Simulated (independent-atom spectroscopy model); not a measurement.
Calculated thin-foil intensities (RBEB ionisation, xraylib yields and rates) for an ideal detector. Only a fixed set of main lines is modelled (Kα, Kβ; from Sc Lℓ, Lη, Lα, Lβ1-4,6,15, Lγ1-3; from Gd Mα and Mβ, which are rough), and Siegbahn partners within 80 eV are merged at their weighted mean. Lines under 0.5 % are left out. Conditions: 100 keV beam, spectrum up to 20 keV.

Question: Every element of the compound shows at least one peak. Which elements are present, and in what ratio?

```
energy (keV)  relative intensity
       0.525                53.2
       0.884                 5.6
       0.907                 2.0
       1.012               100.0
       1.035                38.9
       1.107                 5.2
       2.010                89.2
       2.136                 4.0
       4.121                 3.4
       4.529                 1.1
       4.649                86.8
       5.042                38.2
       5.062                 5.8
       5.143                 8.9
       5.212                0.77
       5.384                14.2
       5.792                 6.4
       6.069                 3.5
       8.631                80.7
       9.572                11.0
```

In this model the signal per atom, relative to the largest, is 0.532 for the peak at 0.525, 1.00 for the peak at 1.012, 0.892 for the peak at 2.010, 0.868 for the peak at 4.649.

Answer: LaZnPO. Assignments: 0.525 O Kα1,2, 0.884 Zn Lℓ, 0.907 Zn Lη, 1.012 Zn Lα1,2, 1.035 Zn Lβ1, 1.107 Zn Lβ3,4, 2.010 P Kα1,2, 2.136 P Kβ1,3, 4.121 La Lℓ, 4.529 La Lη, 4.649 La Lα1,2, 5.042 La Lβ1, 5.062 La Lβ4, 5.143 La Lβ3, 5.212 La Lβ6, 5.384 La Lβ2,15, 5.792 La Lγ1, 6.069 La Lγ2,3, 8.631 Zn Kα1,2, 9.572 Zn Kβ1,3. Intensity over signal per atom gives O 53.2/0.532 ≈ 100, Zn 100.0/1.00 ≈ 100, P 89.2/0.892 ≈ 100, La 86.8/0.868 ≈ 100, in the ratio 1 : 1 : 1 : 1.
